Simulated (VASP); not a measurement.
Input of a VASP 6.6.1 run:

The input INCAR:

```
PREC = Accurate ; ENCUT = 520
EDIFF = 1E-6 ; ISMEAR = 0
SIGMA = 0.1 ; LREAL = F
LASPH = T ; NELM = 100
ALGO = Normal ; ISIF = 2
LWAVE = F ; LCHARG = F
GGA = PE ; NBANDS = 27
```

Contents of KPOINTS:

```
regular mesh
0
Gamma
  6 6 4
```

POSCAR

```
TiAl2
1.0
    1.9795500000     -6.0472000000      0.0000000000
    1.9795500000      6.0472000000      0.0000000000
    0.0000000000      0.0000000000      4.0315000000
Ti Al
2 4
Direct
    0.6490000000      0.3510000000      0.0000000000
    0.3510000000      0.6490000000      0.0000000000
    0.0000000000      0.0000000000      0.0000000000
    0.8240000000      0.1760000000      0.5000000000
    0.1760000000      0.8240000000      0.5000000000
    0.5000000000      0.5000000000      0.5000000000
```

Potentials or basis: VASP PAW PBE potentials, release 64 (Ti_sv, Al).

Command:

```sh
$ cat potpaw_PBE.64/Ti_sv/POTCAR potpaw_PBE.64/Al/POTCAR > POTCAR
$ mpirun -np 1 vasp_std > vasp.out
```

Task: Estimate the band gap on the k mesh.

Result: None (metal or under the smearing width).

Task: What does it give for the largest force?

Result: 0.970 eV/Å.

Task: Estimate the pressure.

Result: 0.0 GPa.

Stress tensor (GPa, compression positive):
```
-0.23  0.00  0.00
 0.00  1.50  0.00
 0.00  0.00 -1.38
```

Caveat: the k mesh is coarse (spacing up to 0.39 Å⁻¹), so the values aren't converged.

The PBE single point behind this (6 atoms in its input) needed 1.7 min (wall time) on one MPI rank of Intel Xeon Platinum 8488C (Sapphire Rapids). The host was shared with other jobs.
